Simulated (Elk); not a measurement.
**Density of states of ErBi**

Space group Fm-3m (No. 225). a = 6.261 Å, b = 6.261 Å, c = 6.261 Å, α = 90.00°, β = 90.00°, γ = 90.00°
```tsv
atom	site	symmetry	x	y	z
Er	4b	m-3m	0.5000	0.0000	0.0000
Bi	4a	m-3m	0.0000	0.0000	0.0000
```

The runs use the primitive cell with vectors (0.000, 3.130, 3.130), (3.130, 0.000, 3.130), (3.130, 3.130, 0.000) Å, to which the k mesh refers.

Structure from Materials Project entry mp-23245 (possibly hypothetical), not relaxed further.

Where the f shell is localised, expect the real compound to differ from this run without U.

Runs of this kind can end on a higher state of the open shell or of the magnetic order, so this needn't be the ground state of the method.

No spin–orbit coupling, which matters for the heavy atoms here.

These are results of Elk 11.2.3 with local patches, DFT, PBE, all-electron APW+lo, Dirac cores, scalar-relativistic bands, not measurements.

Sampling and basis: a Γ-centred 8×8×8 k mesh, Fermi–Dirac smearing of 0.0544 eV, R·Kmax = 8 on the mean sphere radius, lmax = 10, spin-polarised from start moments Er1 up, ending with a cell moment of 2.62 μB; no run of a second program bears this one out, and levels, gaps and moments can depend on Elk's basis and start.

States per eV and cell, averaged over 0.4 eV, from -4.0 to 3.9 eV, with energies (bin centres) from the Fermi level; empty bins are left out. The partial columns, the largest 3 alone, are parts inside the muffin-tin spheres by angular momentum, or the part between the spheres (interstitial), summed over atoms of an element and both spins.

```csv
E (eV),spin-up,spin-down,Er f,interstitial,Er d
-3.9,0.03,0.01,0.00,0.02,0.00
-3.5,0.27,0.16,0.02,0.23,0.02
-3.1,1.66,0.51,1.00,0.66,0.05
-2.7,3.71,0.87,2.89,0.94,0.07
-2.3,5.63,0.69,5.04,0.71,0.05
-2.0,6.82,0.32,6.32,0.46,0.05
-1.6,3.22,0.76,2.56,0.75,0.11
-1.2,1.23,1.92,0.66,1.19,0.30
-0.8,1.70,6.05,4.64,1.41,0.44
-0.4,0.97,4.61,3.79,0.79,0.24
0.0,0.44,4.87,4.48,0.40,0.11
0.4,0.17,4.06,3.64,0.28,0.08
0.7,0.09,1.05,0.89,0.12,0.04
1.1,0.11,0.12,0.02,0.10,0.05
1.5,0.21,0.15,0.01,0.19,0.11
1.9,0.38,0.26,0.01,0.33,0.21
2.3,0.59,0.47,0.02,0.53,0.37
2.7,0.83,0.67,0.02,0.72,0.55
3.1,0.87,0.90,0.02,0.83,0.67
3.4,1.30,0.83,0.02,0.90,0.87
3.8,2.06,1.57,0.02,1.41,1.66
```

Problem. Which of the resolved shells contributes most within 0.3 eV of the Fermi level?

Solution. Er f, with 86 % of all states there; Bi p follows with 5 %.

Problem. Where is the centre of the filled Er f states between -15 eV and the top of the filled states?

Solution. -1.58 eV from the Fermi level.

The Elk run behind this (2 atoms in its input) took 5.6 min on one thread of Arm Neoverse N1. Launch command: `OMP_NUM_THREADS=1 elk`. The host was shared with other jobs, which can slow a run.
